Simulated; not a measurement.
Level of theory: DFT, PBE, scalar-relativistic, no spin polarisation; plane waves to 420 eV with PAW datasets, 8×8×6 k-mesh, Gaussian smearing of 0.05 eV; PAW files: the program's generated set soft_2.

A compound X2Pd has these computed properties.

```yaml
Space_group: C2/m (No. 12)
Conventional_cell: a = 12.931 Å, b = 4.332 Å, c = 5.765 Å, α = 90.00°, β = 103.32°, γ = 90.00°
Volume: 26.19 Å³/atom
Band_gap: zero (metallic)
Density_of_states_at_the_Fermi_level: 0.36 states/(eV·atom)
Bader_charges: X 0.35, 0.18; Pd -0.53 e
Formation_energy_from_the_elements_0_K_uncorrected: -0.24 eV/atom
Bulk_modulus_Birch–Murnaghan: 54 GPa
```

Sites: X on 4i, X on 4i, Pd on 4i.

**Question.** Which element is X?
A. At
B. Pb
C. Bi
D. Tl

**Answer.** C. X is Bi, so the compound is Bi2Pd.

The chain of runs began from a cell as deposited in COD, expanded in volume.

 Scalar-relativistic only: spin–orbit splittings of the heavy atoms' levels are missing. The relaxed cell is 5 % larger in volume than the cell of this structure in the Crystallography Open Database (24.95 Å³/atom, 1957).

Wall-clock times with 6 atoms in the input, where recorded: PBE fixed-volume relaxation (7 runs), 61 to 97 s each; PBE single point, 1.8 min. They ran on 4 threads of AMD EPYC 7R43 (Zen 3). The times give a sense of scale, and aren't a controlled comparison. The hosts were shared, and the program was a development build.
